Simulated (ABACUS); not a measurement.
Crystal: GaP.

```
Ga P
1.0
     0.00000    2.72525    2.72525
     2.72525    0.00000    2.72525
     2.72525    2.72525    0.00000
Ga P
1 1
Cartesian
  0.0000 0.0000 0.0000
  4.0879 4.0879 4.0879
```

Base run:

| Item | Value |
| --- | --- |
| Program | ABACUS 3.10.1 |
| Functional | TASK |
| Potentials or basis | SG15 ONCV 1.2 PBE |
| Cutoff | 1279 eV |
| Density cutoff | 5116 eV |
| Basis | plane waves |
| k mesh | 5 × 5 × 5 |
| Occupations | fermi-dirac, width 0.05 eV |
| Spin | no spin polarisation |

Its results: band gap on the k mesh 2.00 eV, direct; pressure 229.6 GPa.

**Question.** The run is repeated on the same cell with these changes: functional from TASK to revTPSS. What comes out?

**Answer.** Band gap on the k mesh 1.57 eV, indirect (least direct gap 1.95 eV); pressure 0.5 GPa.

Caveats: the potentials were made for another functional, which shifts forces and pressure; an odd mesh through Γ misses points on the zone boundary, where band edges often lie; the pressure on the cell as given is tens of GPa (some runs).

Wall-clock times with 2 atoms in the input: TASK band structure, 16 s on 4 MPI ranks of Intel Xeon Platinum 8488C (Sapphire Rapids); revTPSS band structure, 17 s on 4 MPI ranks of AMD EPYC 7R43 (Zen 3). This isn't a like-for-like benchmark. The hosts were shared, so the times are rough.
